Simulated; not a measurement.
# BiTe3 under changes of volume

One of the cells (33.453 Å³/atom); the others are scaled copies at fixed shape and fractional positions:

```
CELL_PARAMETERS angstrom
2.15840 1.24615 8.29153
-2.15840 1.24615 8.29153
0.00000 -2.49230 8.29153
ATOMIC_POSITIONS crystal
Bi 0.60743 0.60743 0.60743
Te 0.19482 0.19482 0.19482
Te 0.02272 0.02272 0.02272
Te 0.77652 0.77652 0.77652
```

The cell comes from a database or a generator and needn't be the stable form of this composition.

- Program: an electronic-structure code
- Functional: PBE
- Potentials or basis: built-in PAW
- Cutoff: 420 eV (not typed: the program's choice for these potentials)
- k mesh: 7 × 7 × 7
- Occupations: fermi-dirac, width 0.05 eV
- Spin: no spin polarisation

```csv
volume (Å³/atom),energy over the lowest point (meV/atom),pressure (GPa),largest force (eV/Å)
31.445,?,?,?
32.114,7.85,2.0,0.045
32.783,1.75,0.9,0.041
33.453,0.00,0.0,0.072
34.122,2.15,-0.9,0.101
34.791,7.78,-1.7,0.128
35.460,16.51,-2.4,0.154
```

Q: What does the run at 31.445 Å³/atom give?

A: Energy over the lowest point 18.83 meV/atom; pressure 3.3 GPa; largest force 0.083 eV/Å.

Worked out: A Birch-Murnaghan fit of order 3 (a polynomial in V^(-2/3)) to the other rows has its minimum at 33.41 Å³/atom with B0 = V·E''(V) = 47 GPa and B' = 4.6 at fixed shape and positions, which overstates the stiffness. It gives 18.83 meV/atom at 31.445 Å³/atom, against the run's 18.83, and -dE/dV = 3.3 GPa, against 3.3.

Energies are extrapolated to zero smearing.

Cost: 7 timed runs behind this (PBE single point; inputs of 4 atoms) took 12 to 20 s of wall time each (median 14 s), on 2 threads of Arm Neoverse V1. Launch command: `dft run input.yaml --threads 2 --pin off --max-ram 5120MiB --backend cpu --events-out ev --progress --plain --runs-dir out`. The hosts were shared, so the times are rough. The program was a development build.
